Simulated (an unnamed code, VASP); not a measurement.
# Al36N35F (F_N): VASP beside the unnamed code

Aim: how closely do two programs agree when they are given the same cell, functional and k mesh? Of the first pair: The structure shown is the start of the unnamed-code relaxation below; VASP solves that cell, so the two are compared at the walk's first step.

Program: the unnamed code. Level of theory: plane waves, with VASP 6.6.1 beside it; r2SCAN. Results are calculated unless marked as measured.

### Step 1. Starting point

The cell holds 72 atoms: 36 Al, 35 N and 1 F. Its edges and angles: a = 9.320 Å, b = 9.320 Å, c = 9.956 Å, α = 90.0°, β = 90.0°, γ = 120.0°. It derives from AlN (AlN (P6_3mc)). Nearest the centre at fractional (0.556, 0.444, 0.440): F72 at 0.05 Å, Al30 at 1.86 Å, Al17 at 1.88 Å, Al14 at 1.90 Å, Al18 at 1.92 Å, N50 at 3.03 Å, Al19 at 3.04 Å, N55 at 3.04 Å. The cell carries charge +1.

Structure file:

```xyz
72
Lattice="9.3196 0.0000 0.0000 -4.6598 8.0710 0.0000 0.0000 0.0000 9.9565" Properties=species:S:1:pos:R:3 pbc="T T T"
Al    1.5179    0.8917    2.4501
Al    0.0102    1.7904    4.9254
Al    1.5347    0.9227    7.5019
Al   -0.0426    1.7689    9.9436
Al   -0.0352    3.5978    2.5190
Al   -1.5409    4.5187    5.0080
Al   -0.0319    3.5494    7.4557
Al   -1.5602    4.4670    9.9060
Al   -1.5881    6.2603    2.5166
Al   -3.1260    7.1282    4.9726
Al   -1.5847    6.3086    7.4402
Al   -3.1424    7.1803    0.0303
Al    4.6468    0.8834    2.4388
Al    3.1532    1.7800    4.9626
Al    4.6547    0.9400    7.4880
Al    3.0976    1.7749    0.0416
Al    3.0894    3.5453    2.5065
Al    1.5130    4.4703    5.0007
Al    3.1151    3.6108    7.4202
Al    1.5561    4.4676    9.9053
Al    1.5772    6.2349    2.4962
Al   -0.0108    7.1991    4.9323
Al    1.6000    6.2612    7.4563
Al    0.0019    7.1923    9.9059
Al    7.8109    0.8746    2.4899
Al    6.2624    1.7886    4.9678
Al    7.7840    0.9222    7.5026
Al    6.2554    1.8201    9.9529
Al    6.2475    3.6028    2.5178
Al    4.6430    4.4855    4.9272
Al    6.2621    3.5833    7.4726
Al    4.6316    4.4872    9.9114
Al    4.6483    6.2943    2.4395
Al    3.1207    7.1578    5.0193
Al    4.6646    6.2707    7.4141
Al    3.0744    7.1985    9.9229
N     1.5901    0.9256    4.4026
N     0.0207    1.7554    1.9205
N     1.5437    0.8993    9.4121
N    -0.0058    1.8007    6.9231
N     0.0361    3.6190    4.3715
N    -1.5480    4.4690    1.8483
N     0.0156    3.6119    9.3226
N    -1.5939    4.5129    6.8751
N    -1.5615    6.3077    4.3459
N    -3.1457    7.1491    1.9141
N    -1.5700    6.2350    9.3427
N    -3.1250    7.1866    6.9187
N     4.6423    0.8925    4.4315
N     3.1319    1.8337    1.9112
N     4.6875    0.9305    9.3388
N     3.0579    1.7881    6.8636
N     1.5656    4.4415    1.8723
N     3.0952    3.6264    9.3919
N     1.6005    4.4937    6.8609
N     1.5946    6.2587    4.3638
N    -0.0352    7.1510    1.9225
N     1.5301    6.2989    9.4018
N    -0.0015    7.2061    6.8354
N     7.7221    0.8814    4.4025
N     6.2508    1.7623    1.8860
N     7.7244    0.9101    9.3868
N     6.2255    1.7455    6.8801
N     6.2355    3.5481    4.3630
N     4.6129    4.5006    1.8906
N     6.2501    3.5542    9.3564
N     4.7033    4.4729    6.8518
N     4.6427    6.2316    4.3743
N     3.0651    7.1469    1.8895
N     4.6941    6.3137    9.3643
N     3.1047    7.2241    6.8770
F     3.0818    3.5447    4.3943
```

### Step 2. The unnamed code: relaxation, r2SCAN

The unnamed code runs on its PAW soft_1 files.

The two programs are compared at the cell with which this relaxation starts, whose forces are those of its first step.

The input, input.yaml:

```yaml
crystal:
  lattice:
    - [9.31956554, 9.0e-08, 0.0]
    - [-4.65978284, 8.07098046, 0.0]
    - [0.0, 0.0, 9.95647772]
  atoms:
    - { symbol: Al, position: [0.22222222, 0.11111111, 0.24960167] }
    - { symbol: Al, position: [0.11111111, 0.22222222, 0.49960167] }
    - { symbol: "N", position: [0.22222222, 0.11111111, 0.44039833] }
    - { symbol: "N", position: [0.11111111, 0.22222222, 0.19039833] }
    - { symbol: Al, position: [0.22222222, 0.11111111, 0.74960167] }
    - { symbol: Al, position: [0.11111111, 0.22222222, 0.99960167] }
    - { symbol: "N", position: [0.22222222, 0.11111111, 0.94039833] }
    - { symbol: "N", position: [0.11111111, 0.22222222, 0.69039833] }
    - { symbol: Al, position: [0.22222222, 0.44444444, 0.24960167] }
    - { symbol: Al, position: [0.11111111, 0.55555556, 0.49960167] }
    - { symbol: "N", position: [0.22222222, 0.44444444, 0.44039833] }
    - { symbol: "N", position: [0.11111111, 0.55555556, 0.19039833] }
    - { symbol: Al, position: [0.22222222, 0.44444444, 0.74960167] }
    - { symbol: Al, position: [0.11111111, 0.55555556, 0.99960167] }
    - { symbol: "N", position: [0.22222222, 0.44444444, 0.94039833] }
    - { symbol: "N", position: [0.11111111, 0.55555556, 0.69039833] }
    - { symbol: Al, position: [0.22222222, 0.77777778, 0.24960167] }
    - { symbol: Al, position: [0.11111111, 0.88888889, 0.49960167] }
    - { symbol: "N", position: [0.22222222, 0.77777778, 0.44039833] }
    - { symbol: "N", position: [0.11111111, 0.88888889, 0.19039833] }
    - { symbol: Al, position: [0.22222222, 0.77777778, 0.74960167] }
    - { symbol: Al, position: [0.11111111, 0.88888889, 0.99960167] }
    - { symbol: "N", position: [0.22222222, 0.77777778, 0.94039833] }
    - { symbol: "N", position: [0.11111111, 0.88888889, 0.69039833] }
    - { symbol: Al, position: [0.55555556, 0.11111111, 0.24960167] }
    - { symbol: Al, position: [0.44444444, 0.22222222, 0.49960167] }
    - { symbol: "N", position: [0.55555556, 0.11111111, 0.44039833] }
    - { symbol: "N", position: [0.44444444, 0.22222222, 0.19039833] }
    - { symbol: Al, position: [0.55555556, 0.11111111, 0.74960167] }
    - { symbol: Al, position: [0.44444444, 0.22222222, 0.99960167] }
    - { symbol: "N", position: [0.55555556, 0.11111111, 0.94039833] }
    - { symbol: "N", position: [0.44444444, 0.22222222, 0.69039833] }
    - { symbol: Al, position: [0.55555556, 0.44444444, 0.24960167] }
    - { symbol: Al, position: [0.44444444, 0.55555556, 0.49960167] }
    - { symbol: F, position: [0.55555556, 0.44444444, 0.44039833] }
    - { symbol: "N", position: [0.44444444, 0.55555556, 0.19039833] }
    - { symbol: Al, position: [0.55555556, 0.44444444, 0.74960167] }
    - { symbol: Al, position: [0.44444444, 0.55555556, 0.99960167] }
    - { symbol: "N", position: [0.55555556, 0.44444444, 0.94039833] }
    - { symbol: "N", position: [0.44444444, 0.55555556, 0.69039833] }
    - { symbol: Al, position: [0.55555556, 0.77777778, 0.24960167] }
    - { symbol: Al, position: [0.44444444, 0.88888889, 0.49960167] }
    - { symbol: "N", position: [0.55555556, 0.77777778, 0.44039833] }
    - { symbol: "N", position: [0.44444444, 0.88888889, 0.19039833] }
    - { symbol: Al, position: [0.55555556, 0.77777778, 0.74960167] }
    - { symbol: Al, position: [0.44444444, 0.88888889, 0.99960167] }
    - { symbol: "N", position: [0.55555556, 0.77777778, 0.94039833] }
    - { symbol: "N", position: [0.44444444, 0.88888889, 0.69039833] }
    - { symbol: Al, position: [0.88888889, 0.11111111, 0.24960167] }
    - { symbol: Al, position: [0.77777778, 0.22222222, 0.49960167] }
    - { symbol: "N", position: [0.88888889, 0.11111111, 0.44039833] }
    - { symbol: "N", position: [0.77777778, 0.22222222, 0.19039833] }
    - { symbol: Al, position: [0.88888889, 0.11111111, 0.74960167] }
    - { symbol: Al, position: [0.77777778, 0.22222222, 0.99960167] }
    - { symbol: "N", position: [0.88888889, 0.11111111, 0.94039833] }
    - { symbol: "N", position: [0.77777778, 0.22222222, 0.69039833] }
    - { symbol: Al, position: [0.88888889, 0.44444444, 0.24960167] }
    - { symbol: Al, position: [0.77777778, 0.55555556, 0.49960167] }
    - { symbol: "N", position: [0.88888889, 0.44444444, 0.44039833] }
    - { symbol: "N", position: [0.77777778, 0.55555556, 0.19039833] }
    - { symbol: Al, position: [0.88888889, 0.44444444, 0.74960167] }
    - { symbol: Al, position: [0.77777778, 0.55555556, 0.99960167] }
    - { symbol: "N", position: [0.88888889, 0.44444444, 0.94039833] }
    - { symbol: "N", position: [0.77777778, 0.55555556, 0.69039833] }
    - { symbol: Al, position: [0.88888889, 0.77777778, 0.24960167] }
    - { symbol: Al, position: [0.77777778, 0.88888889, 0.49960167] }
    - { symbol: "N", position: [0.88888889, 0.77777778, 0.44039833] }
    - { symbol: "N", position: [0.77777778, 0.88888889, 0.19039833] }
    - { symbol: Al, position: [0.88888889, 0.77777778, 0.74960167] }
    - { symbol: Al, position: [0.77777778, 0.88888889, 0.99960167] }
    - { symbol: "N", position: [0.88888889, 0.77777778, 0.94039833] }
    - { symbol: "N", position: [0.77777778, 0.88888889, 0.69039833] }
  host:
    repeats: [3, 3, 2]
    atoms:
      - { symbol: Al, position: [0.66666667, 0.33333333, 0.49920333] }
      - { symbol: Al, position: [0.33333333, 0.66666667, 0.99920333] }
      - { symbol: "N", position: [0.66666667, 0.33333333, 0.88079667] }
      - { symbol: "N", position: [0.33333333, 0.66666667, 0.38079667] }
total_charge: 1
basis:
  ecutwfc: 500
  xc_grid: 2
hamiltonian:
  xc: r2scan
  pseudopotentials: { kind: paw, paw: { folder: soft_1 } }
kpoints:
  mp_grid: { grid: [1, 1, 1], shift: [0.25, 0.25, 0.25] }
magnetization:
  spin_polarized: true
  initial_magnetization: 1
  spin_locking: { lock_magnetization: hard }
scf:
  occupations: { method: fixed }
  max_iter: 80
output:
  forces: true
  charged_corrections:
    epsilon: [4.49, 4.49, 4.72]
    static_epsilon: [8.15, 8.15, 9.65]
    defect_position: [0.555556, 0.444444, 0.440398]
relax:
  f_tol: 0.02
  max_steps: 80
  random_displacement: { amplitude: 0.05, seed: 2815 }
checkpoint:
  write: "../qp1_M1.relax.run"
  compress: false
  write_wavefunctions: true
  write_every: 100000
```

Run with:

```bash
> dft run input.yaml --threads 4 --pin off --max-ram 7536MiB --backend cpu --events-out ev --progress --plain --runs-dir out
```

Numbers of over 12 decimals in the logs are rounded to 6 here.

Log:

```text
Warning: This run holds its total moment fixed (magnetization.spin_locking.lock_magnetization: hard) and mixes its density by anderson or broyden (scf.mixing.algorithm, typed or taken by auto). Slabs with a fixed moment have converged under broyden above another state at the same moment, at the default mixing steps and at smaller ones, and under scf.lower_state_search: standard, light or off a state that such a mixer [...]
Engine: dft, aarch64-unknown-linux-gnu
Pseudopotentials: kind: paw
Pseudopotential: Al, paw, valence charge 3, recommended cutoff 500 eV (meta_gga), soft_1/Al.paw
Pseudopotential: N, paw, valence charge 5, recommended cutoff 500 eV (meta_gga), soft_1/N.paw
Pseudopotential: F, paw, valence charge 7, recommended cutoff 500 eV (meta_gga), soft_1/F.paw
Functional definition: r2SCAN
  parameter k0 = 0.174
  parameter k1 = 0.065
  parameter a1 = 4.9479
  exchange = r2scan_x(k0 = k0, k1 = k1, a1 = a1)
  correlation = r2scan_c
Crystal: 72 atoms, lattice volume = 748.907 Å³
Basis set: ecut = 500 eV, 18913 PW (Γ), exchange–correlation on 144×144×150 points (8 copies of the dense FFT grid, shifted against one another)
Bands: 217, of which v1, the nominal top of the filled ones, is band 145 counted from 1 (144 counted from 0)
Symmetry: 1 space group operations
k-points: 1
Non-local potential: Al, projectors of the file, l = 0: 2, l = 1: 2, l = 2: 1
Non-local potential: N, projectors of the file, l = 0: 2, l = 1: 2, l = 2: 1
Non-local potential: F, projectors of the file, l = 0: 2, l = 1: 2, l = 2: 1
PAW form: soft (Blöchl's): semilocal exchange-correlation on the pseudo side does not see the compensation charge
PAW frozen core: Al, regenerated for the run's functional (the file was generated under x = pbe(κ = 0.804, μ = 0.219515), c = pbe(β = 0.066725))
PAW frozen core: N, regenerated for the run's functional (the file was generated under x = pbe(κ = 0.804, μ = 0.219515), c = pbe(β = 0.066725))
PAW frozen core: F, regenerated for the run's functional (the file was generated under x = pbe(κ = 0.804, μ = 0.219515), c = pbe(β = 0.066725))
PAW one-centre angular grid: Al, 302 points (default); XC on 160 Gauss nodes
PAW one-centre angular grid: N, 302 points (default); XC on 160 Gauss nodes
PAW one-centre angular grid: F, 302 points (default); XC on 160 Gauss nodes
Initial density: superposition of atomic densities (chi_scale 0.1, normalization cell, long waves kept (reshape's long-wave potential 0.53 eV rms))
Starting moments: Σ|m| = 1 μB on 72 of 72 sites
Initial wavefunctions: pseudopotential atomic-orbital guess
Functional: x = r2scan, c = r2scan; τ floored in thin density (d = 2e-4 eV/Å³)
SCF iter   1: F=—  HF=-33909.831788 eV  |F-HF|=—  |Δ(HF+E_count)|=         —  Δρ=7.70e-2 (↑7.70e-2 ↓7.70e-2)  dr2=2.41e2  dr2_τ=5.32e0  dr2_m=4.18e-3  M=1.000 μB ∫|m|=1.001 μB  β_m=1.20  ethr=3.10e-3  ⟨swp⟩=4.0  Hψ=1368  notcnv=0  defer=134
preconditioner: auto → Resta (q_TF=auto, 2.328 Å⁻¹)  ε∞=3.3  [insulator: Δε(μ)=0.700 eV  Ē_g=15.350 eV  n_scr=156 (ndim 8)  ℏωp=23.1 eV  f_vac=0.000  ε∞_Penn≈3.3]
spin=Collinear: Resta preconditioning applied to the charge; magnetization (m = ρ↑ − ρ↓) channel mixes plain (no charge-response kernel on spin).
SCF iter   2: F=—  HF=-33860.397433 eV  |F-HF|=—  |Δ(HF+E_count)|=    4.94e1  Δρ=3.63e-2 (↑3.62e-2 ↓3.63e-2)  dr2=5.97e1  dr2_τ=4.88e-1  dr2_m=8.53e-3  M=1.000 μB ∫|m|=1.063 μB  β_m=1.20  ethr=3.10e-3  ⟨swp⟩=4.0  Hψ=989  notcnv=0  defer=138  κ⁻¹=1.0e0(r=1)
SCF iter   3: F=—  HF=-33852.213197 eV  |F-HF|=—  |Δ(HF+E_count)|=    8.18e0  Δρ=1.92e-2 (↑1.92e-2 ↓1.89e-2)  dr2=8.18e0  dr2_τ=8.87e-2  dr2_m=5.65e-3  M=1.000 μB ∫|m|=1.141 μB  β_m=1.20  ethr=3.10e-3  ⟨swp⟩=4.5  Hψ=768  notcnv=0  defer=136  κ⁻¹=6.8e-2(r=2)
SCF iter   4: F=—  HF=-33852.533381 eV  |F-HF|=—  |Δ(HF+E_count)|=   3.20e-1  Δρ=1.26e-2 (↑1.25e-2 ↓1.26e-2)  dr2=2.62e0  dr2_τ=3.46e-2  dr2_m=1.44e-3  M=1.000 μB ∫|m|=1.126 μB  β_m=1.20  ethr=2.83e-3  ⟨swp⟩=4.0  Hψ=617  notcnv=0  defer=138  κ⁻¹=5.6e-3(r=3)
SCF iter   5: F=—  HF=-33852.524245 eV  |F-HF|=—  |Δ(HF+E_count)|=   9.14e-3  Δρ=2.68e-3 (↑2.07e-3 ↓2.68e-3)  dr2=1.08e-1  dr2_τ=1.88e-3  dr2_m=3.32e-3  M=1.000 μB ∫|m|=1.084 μB  β_m=1.20  ethr=9.06e-4  ⟨swp⟩=5.5  Hψ=767  notcnv=0  defer=139  κ⁻¹=6.0e-4(r=4)
[...]
k-point 0 ↓: bands = [... 141 lower, 6.5054, 6.5727, 6.6748, 11.2194, 12.7801, 12.8414, 12.9676, 13.0672, ... 68 higher]
--- Relaxed structure (11 steps of the walk, 11 accepted, 0 SCFs on fresh bases) ---
  F+E_penalty+E_count = -33856.45040769 eV   max|allowed force component| = 8.747e-3 eV/Å
  atoms:
    - { symbol: Al, position: [0.220213, 0.108964, 0.249081] }
    - { symbol: Al, position: [0.109738, 0.221539, 0.500189] }
    - { symbol: N, position: [0.220431, 0.109181, 0.440634] }
    - { symbol: N, position: [0.111591, 0.222172, 0.191213] }
    - { symbol: Al, position: [0.221779, 0.111633, 0.750394] }
    - { symbol: Al, position: [0.111282, 0.222332, 1.000247] }
    - { symbol: N, position: [0.221475, 0.110884, 0.939845] }
    - { symbol: N, position: [0.111957, 0.222451, 0.690275] }
    - { symbol: Al, position: [0.220761, 0.444399, 0.249490] }
    - { symbol: Al, position: [0.112289, 0.556540, 0.500652] }
    - { symbol: N, position: [0.222206, 0.445167, 0.441055] }
    - { symbol: N, position: [0.110417, 0.555471, 0.191677] }
    - { symbol: Al, position: [0.221776, 0.443600, 0.750614] }
    - { symbol: Al, position: [0.112242, 0.556257, 1.001228] }
    - { symbol: N, position: [0.221518, 0.444395, 0.940120] }
    - { symbol: N, position: [0.113823, 0.556381, 0.690771] }
    - { symbol: Al, position: [0.222336, 0.777686, 0.250083] }
    - { symbol: Al, position: [0.111983, 0.888659, 0.500570] }
    - { symbol: N, position: [0.223450, 0.778561, 0.440942] }
    - { symbol: N, position: [0.110300, 0.887297, 0.191243] }
    - { symbol: Al, position: [0.224032, 0.778618, 0.750485] }
    - { symbol: Al, position: [0.112260, 0.889190, 1.000968] }
    - { symbol: N, position: [0.222917, 0.778280, 0.940920] }
    - { symbol: N, position: [0.113848, 0.890266, 0.690762] }
    - { symbol: Al, position: [0.555888, 0.110486, 0.247699] }
    - { symbol: Al, position: [0.436082, 0.206442, 0.503650] }
    - { symbol: N, position: [0.556153, 0.112974, 0.439016] }
    - { symbol: N, position: [0.441832, 0.217038, 0.186016] }
    - { symbol: Al, position: [0.558368, 0.111563, 0.750020] }
    - { symbol: Al, position: [0.443000, 0.218518, 0.995469] }
    - { symbol: N, position: [0.556716, 0.111064, 0.939450] }
    - { symbol: N, position: [0.446223, 0.224019, 0.690108] }
    - { symbol: Al, position: [0.549967, 0.441021, 0.218951] }
    - { symbol: Al, position: [0.439116, 0.563068, 0.504483] }
    - { symbol: F, position: [0.486922, 0.406619, 0.403974] }
    - { symbol: N, position: [0.442399, 0.557149, 0.186541] }
    - { symbol: Al, position: [0.560674, 0.447259, 0.749196] }
    - { symbol: Al, position: [0.443169, 0.557756, 0.995677] }
    - { symbol: N, position: [0.555694, 0.444674, 0.942678] }
    - { symbol: N, position: [0.446051, 0.555547, 0.691224] }
    - { symbol: Al, position: [0.556058, 0.778481, 0.247854] }
    - { symbol: Al, position: [0.445294, 0.889165, 0.499220] }
    - { symbol: N, position: [0.556503, 0.777388, 0.439075] }
    - { symbol: N, position: [0.444634, 0.888549, 0.190395] }
    - { symbol: Al, position: [0.558407, 0.780474, 0.750376] }
    - { symbol: Al, position: [0.444903, 0.889115, 0.999665] }
    - { symbol: N, position: [0.556834, 0.779550, 0.939771] }
    - { symbol: N, position: [0.446594, 0.889836, 0.689285] }
[...]
- { symbol: N, position: [0.887986, 0.111275, 0.441022] }
[...]
- { symbol: Al, position: [0.888167, 0.444324, 0.250764] }
    - { symbol: Al, position: [0.794130, 0.565176, 0.513028] }
    - { symbol: N, position: [0.890023, 0.446382, 0.441612] }
    - { symbol: N, position: [0.775635, 0.554198, 0.191129] }
    - { symbol: Al, position: [0.893581, 0.444362, 0.753923] }
    - { symbol: Al, position: [0.781066, 0.557220, 0.997520] }
    - { symbol: N, position: [0.890440, 0.444266, 0.943119] }
    - { symbol: N, position: [0.786877, 0.560044, 0.700725] }
    - { symbol: Al, position: [0.888232, 0.777294, 0.250497] }
    - { symbol: Al, position: [0.779224, 0.888942, 0.500700] }
    - { symbol: N, position: [0.891178, 0.779274, 0.441137] }
    - { symbol: N, position: [0.778137, 0.888776, 0.191375] }
    - { symbol: Al, position: [0.893602, 0.782818, 0.754067] }
    - { symbol: Al, position: [0.778807, 0.890133, 1.000920] }
    - { symbol: N, position: [0.890405, 0.780058, 0.943172] }
    - { symbol: N, position: [0.779800, 0.889297, 0.690903] }
```

Elapsed: 5.5 min, on 4 threads of Arm Neoverse V1, shared host; peak memory 2.7 GiB.

(Part 1 of 2 ends here.)

[Lines on the potential files, build, host, timing and source positions are cut from VASP's logs without a mark.]

[Logs are printed without paths, hosts, clocks, repeated set-up lines and the standing remarks that a program may print on its own settings, such as how far it seeks lower states.]

[Hosts, paths, dates, database ids (printed as entryN), source tags and the programs' standing remarks are cut or masked in the printed files.]

[VASP runs that did not converge can be left out without a line of their own.]
